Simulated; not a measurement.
Relaxed lattice of Al$_{3}$Ru$_{2}$ against the functional

Method: plane-wave DFT with PAW (420 eV, 500 eV for r²SCAN). Each run relaxes cell and atoms to zero pressure from this start:

```xyz
5
Lattice="-1.5389 1.5389 7.1431 1.5389 -1.5389 7.1431 1.5389 1.5389 -7.1431" Properties=species:S:1:pos:R:3 pbc="T T T"
Al    0.0000    0.0000    0.0000
Al    0.0000    0.0000   11.5173
Al    0.0000    0.0000    2.7689
Ru    0.0000    0.0000    8.6556
Ru    0.0000    0.0000    5.6306
```

The Γ-centred k-mesh is 16×16×16, the occupation rule is Gaussian smearing, 0.1 eV and the spin treatment is unpolarised.

Lengths are those of the conventional cell, space group I4/mmm.

Q: Order by relaxed volume, smallest first.
A. PBE
B. r2SCAN
C. PBEsol
D. LDA

A: D (13.16 Å³/atom), C (13.46 Å³/atom), B (13.52 Å³/atom), A (13.81 Å³/atom).

| functional | a (Å) | c (Å) | volume (Å³/atom) | gap on mesh (eV) |
| --- | --- | --- | --- | --- |
| LDA | 3.051 | 14.132 | 13.16 | metal |
| PBEsol | 3.073 | 14.252 | 13.46 | metal |
| PBE | 3.102 | 14.360 | 13.81 | metal |
| r2SCAN | 3.077 | 14.274 | 13.52 | metal |

Cost: 4 runs of about 25 core-minutes in all, on AMD EPYC (Zen 3) (shared hosts).